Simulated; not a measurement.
# Compressing TiGa3: a fit and a missing row

TiGa3, I4/mmm, a = 3.801 Å, c = 8.822 Å. The structure is a COD entry; whether it is the stable form wasn't checked. The program: PBE, PAW, 420 eV, Γ-centred 16×16×16 mesh on 4 atoms, Gaussian smearing 0.10 eV; no spin polarisation. Shape and atoms are relaxed at each volume; pressure is positive in compression.

| V (Å³/atom) | P (GPa) |
| --- | --- |
| 14.023 | 17.01 |
| 14.501 | ? |
| 14.980 | 7.07 |
| 15.458 | 3.23 |
| 15.936 | 0.00 |
| 16.414 | -2.73 |
| 16.892 | -5.03 |
| 17.529 | -7.53 |

**Question.** Take V0 = 15.936 Å³/atom, fit the third-order Birch–Murnaghan form to the other rows, and predict the missing pressure.

**Answer.** With the Eulerian strain f = ½[(V0/V)^(2/3) − 1] and y = P/[3f(1 + 2f)^(5/2)], the form is the line y = B0 + 1.5 B0 (B0′ − 4) f. Rows (f, y): 0.04450, 103.0; 0.02105, 101.0; 0.01026, 99.7; -0.00975, 98.0; -0.01905, 97.0; -0.03077, 95.6. Means f = 0.002707, y = 99.050; Σ(Δf)² = 0.003889, ΣΔfΔy = 0.3789; the slope is their ratio. y = 98.79 + 97.43 f GPa, so B0 = 98.8 GPa and B0′ = 4 + 2 × (97.43)/(3 × 98.79) = 4.66. At V = 14.501, f = 0.03246, y = 101.95 and P = 11.62 GPa. The run gave 11.62 GPa, the same to the digits shown.

Cost: 8 runs of about 18 core-minutes in all, on Arm Neoverse V1 (shared hosts).